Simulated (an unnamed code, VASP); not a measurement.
HCl in VASP and in the unnamed code

```
CELL_PARAMETERS angstrom
-1.96441 1.97062 2.62816
1.96441 -1.97062 2.62816
1.96441 1.97062 -2.62816
ATOMIC_POSITIONS crystal
H 0.71040 0.71040 0.00000
Cl 0.95760 0.95760 0.00000
```

The cell comes from a database or a generator and needn't be the stable form of this composition.

Alike in both runs: task relaxation of cell and atoms; functional PBEsol; k mesh 8 × 8 × 8; occupations gaussian, width 0.02 eV; no spin polarisation.

|  | VASP | unnamed code |
| --- | --- | --- |
| version | VASP 6.6.1 | unnamed code |
| potentials or method | VASP PAW PBE potentials, release 64 (H, Cl) | scalar-relativistic, plane waves, PAW |
| plane-wave cutoff (eV) | 600 | 420 |
| valence electrons in the cell | 8 | 8 |

The unnamed code gave:

| Property | Result |
| --- | --- |
| gap on the k mesh at the Fermi level, each at its own relaxed structure (eV) | 5.06 |
| relaxed volume (Å³/atom) | 20.35 |
| relaxed cell length with the largest relative difference (Å) | 3.827 |

Question: What did VASP give for the same quantities?

Answer: gap on the k mesh at the Fermi level, each at its own relaxed structure (eV): 5.11; relaxed volume (Å³/atom): 20.22; relaxed cell length with the largest relative difference (Å): 3.826.

Caveats: the PAW data sets were made with another functional, which shifts forces and pressure a little (VASP). A hybrid or GW would open this gap; PBEsol tends to underestimate it. A k mesh can miss the band edges.
